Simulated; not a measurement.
A plane-wave DFT run (scalar-relativistic PAW potentials unless the input names others): input and command.

```yaml
crystal:
  lattice:
    - [0.0, 2.700971138, 2.700971138]
    - [2.700971138, 0.0, 2.700971138]
    - [2.700971138, 2.700971138, 0.0]
  atoms:
    - { symbol: Si, position: [0.75, 0.75, 0.75] }
    - { symbol: Si, position: [0.5, 0.5, 0.5] }
basis:
  ecutwfc: "40 Ry/bohr"
kpoints:
  mp_grid: { grid: [12, 12, 12] }
hamiltonian:
  xc: lda
scf:
  occupations: { method: gaussian, width: 0.02 }
  max_iter: 75
output:
  forces: true
  eigenvalues: true
  stress: true
```

```bash
dft run input.yaml --threads 4 --pin off --max-ram 10240MiB --backend cpu --events-out ev --progress --plain --runs-dir out
```

Question: What will the program do with this input?

Answer: The program refuses it, because of a cutoff in the wrong unit (basis.ecutwfc: 420 → "40 Ry/bohr"). With the sound run's settings it is accepted.

Abridged log:
```
Error: YAML parse error: error: line 10 column 12: unknown unit factor `Ry/bohr`
  --> <input>:10:12
   |
 8 |     - { symbol: Si, position: [0.5, 0.5, 0.5] }
 9 | basis:
10 |   ecutwfc: "40 Ry/bohr"
   |            ^ unknown unit factor `Ry/bohr`
11 | kpoints:
12 |   mp_grid: { grid: [12, 12, 12] }
   |
```